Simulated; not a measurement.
## Li$_{3}$Pb

```xyz
4
Lattice="0.0000 3.3435 3.3435 3.3435 0.0000 3.3435 3.3435 3.3435 0.0000" Properties=species:S:1:pos:R:3 pbc="T T T"
Li    3.3435    3.3435    3.3435
Li    1.6718    1.6718    1.6718
Li    5.0152    5.0152    5.0152
Pb    0.0000    0.0000    0.0000
```

Atom numbers follow the list: Li1, Li2, Li3, Pb4.

The cell is COD entry 1523128, as deposited and not checked against the literature; nothing was relaxed.

No spin–orbit coupling, which matters for the heavy atoms here.

Levels of theory: DFT, PBEsol, all-electron LAPW, scalar-relativistic; DFT, PBEsol, PAW with the program's default frozen-core files, scalar-relativistic.

For LAPW: a Γ-centred 11×11×11 k mesh, Fermi–Dirac smearing of 0.05 eV, basis error target 1 meV/atom, no spin polarisation. PAW takes a cutoff of 420 eV at this cell (files made with PBE, cores remade for this functional). The runs share mesh, smearing and spin set-up. Values come from LAPW unless marked.

```json
{
  "Pressure at this cell": "-0.79 GPa",
  "Band gap": "none: with an odd electron count and no spin polarisation the bands can't all be full, a metal in this set-up (in compounds, spin order or a distortion in a larger cell can open a gap)",
  "Density of states at the Fermi level (0.2 eV bin)": "1.39 states/eV per cell",
  "Löwdin charges (with 0.24 e of the cell spilling out of the atomic basis, so their sizes and signs hang on that basis)": "Li1 0.55, Li2 0.57, Pb4 -1.46 e",
  "Bader charges (from the PAW run)": "Li1 +0.83, Li2 +0.82, Pb4 -2.47 e",
  "Volume per atom": "18.69 Å³"
}
```

Timing: of two timed runs behind this (inputs of 4 atoms), the shorter needed 12 s of wall time and the longer 20 s, on one thread of Intel Xeon 6975P-C (Granite Rapids). Launch command: `dft run input.yaml --threads 1 --pin off --max-ram 4096MiB --backend cpu --events-out ev --progress --plain --runs-dir out`. The hosts were shared with other jobs. The program was a development build.
